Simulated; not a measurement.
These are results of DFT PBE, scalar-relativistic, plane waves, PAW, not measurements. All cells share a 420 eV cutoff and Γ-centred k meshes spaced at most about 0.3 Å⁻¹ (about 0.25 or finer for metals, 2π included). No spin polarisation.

These are static total energies at zero pressure.

Two forms of Ta3Sb were relaxed alike.

A.

```yaml
crystal:
  lattice:
    - [5.29715, 0.00000, 0.00000]
    - [0.00000, 5.29715, 0.00000]
    - [0.00000, 0.00000, 5.29715]
  atoms:
    - { symbol: Ta, position: [0.25000, 0.00000, 0.50000] }
    - { symbol: Ta, position: [0.50000, 0.75000, 0.00000] }
    - { symbol: Ta, position: [0.75000, 0.00000, 0.50000] }
    - { symbol: Ta, position: [0.50000, 0.25000, 0.00000] }
    - { symbol: Ta, position: [0.00000, 0.50000, 0.75000] }
    - { symbol: Ta, position: [0.00000, 0.50000, 0.25000] }
    - { symbol: Sb, position: [0.00000, 0.00000, 0.00000] }
    - { symbol: Sb, position: [0.50000, 0.50000, 0.50000] }
```

B.

```yaml
crystal:
  lattice:
    - [-2.05544, 2.05544, 4.47024]
    - [2.05544, -2.05544, 4.47024]
    - [2.05544, 2.05544, -4.47024]
  atoms:
    - { symbol: Ta, position: [0.50000, 0.50000, 0.00000] }
    - { symbol: Ta, position: [0.25000, 0.75000, 0.50000] }
    - { symbol: Ta, position: [0.75000, 0.25000, 0.50000] }
    - { symbol: Sb, position: [0.00000, 0.00000, 0.00000] }
```

Question: Which form is favoured at zero pressure, and by what margin per atom?

Answer: A is lower, by 193 meV/atom. A has the A15 type, space group Pm-3n (No. 223), 18.6 Å³/atom and no gap on its mesh; B has the TiAl3 (D0_22) type, space group I4/mmm (No. 139), 18.9 Å³/atom and no gap. In A, Ta is surrounded by 2 Ta at 2.65 Å, 4 Sb at 2.96 Å and 8 Ta at 3.24 Å; around Sb lie 12 Ta at 2.96 Å. In B, Ta on a site of symmetry 4/mmm has 4 Sb at 2.91 Å and 8 Ta at 3.04 Å; around Ta on a site of symmetry -4m2 lie 8 Ta at 2.91–3.04 Å and 4 Sb at 3.04 Å; around Sb lie 12 Ta at 2.91–3.04 Å. Origin: A, reached from a cell as deposited in COD, among other starts; B, invented.

These runs have no spin–orbit coupling, which can matter for Sb and Ta. Cells relaxed within their symmetry can be saddle points.
